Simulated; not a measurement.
Runs of the program on FePSe3. It takes space group R-3 (No. 148, trigonal). Conventional cell: a = 6.166 Å, b = 6.166 Å, c = 19.038 Å, α = 90.00°, β = 90.00°, γ = 120.00°. Se (site symmetry 1) has 1 P at 2.35 Å and 2 Fe at 2.40 to 2.41 Å as nearest neighbours. Fe (site symmetry 3) has 6 Se at 2.40 to 2.41 Å as nearest neighbours. P (site symmetry 3) has 1 P at 2.17 Å and 3 Se at 2.35 Å as nearest neighbours. The cell is a database's computed one.

| spin | fixed moment (μB) | pressure (GPa) | moment (μB) | largest force (eV/Å) |
| --- | --- | --- | --- | --- |
| collinear, ferromagnetic start | 3.0 | (c) | 3.00 | (d) |
| collinear, ferromagnetic start | 12.0 | (a) | 12.00 | 1.67 |
| collinear, ferromagnetic start | 6.0 | 2.5 | 6.00 | 1.07 |
| collinear, ferromagnetic start | 4.5 | 0.6 | 4.50 | 0.63 |
| collinear, ferromagnetic start | 7.5 | (b) | 7.50 | 1.47 |
| collinear, program default start | 0.0 | -3.3 | 0.00 | 0.38 |
| collinear, ferromagnetic start | 1.5 | -2.4 | 1.50 | 0.39 |
| collinear, ferromagnetic start | 9.0 | 7.0 | 9.00 | 1.77 |

Alike in all rows: task single point; level PBEsol; potentials or basis built-in PAW; cell as given; k mesh 5 × 5 × 5; cutoff (eV) 420; smearing fermi-dirac 0.05 eV.

Fill in the values left out.

(a) 11.9; (b) 4.6; (c) -1.1; (d) 0.56.

Caveats: the total moment is fixed, so each spin has its own Fermi level; the PAW data sets come from PBE, with cores solved anew for the run's functional, which leaves a small shift of forces and pressure; the thresholds are loose for stress; forces of over 1 eV/Å show positions far from the minimum, so gaps and moduli don't describe the material at rest (some runs).

Timing: 8 timed runs behind this (PBEsol single point; inputs of 10 atoms) needed 20 to 49 s of wall time each (median 32 s), on 4 threads of Arm Neoverse V1. Launch command: `dft run input.yaml --threads 4 --pin off --max-ram 11264MiB --backend cpu --events-out ev --progress --plain --runs-dir out`. The hosts were shared with other jobs. The program was a development build.
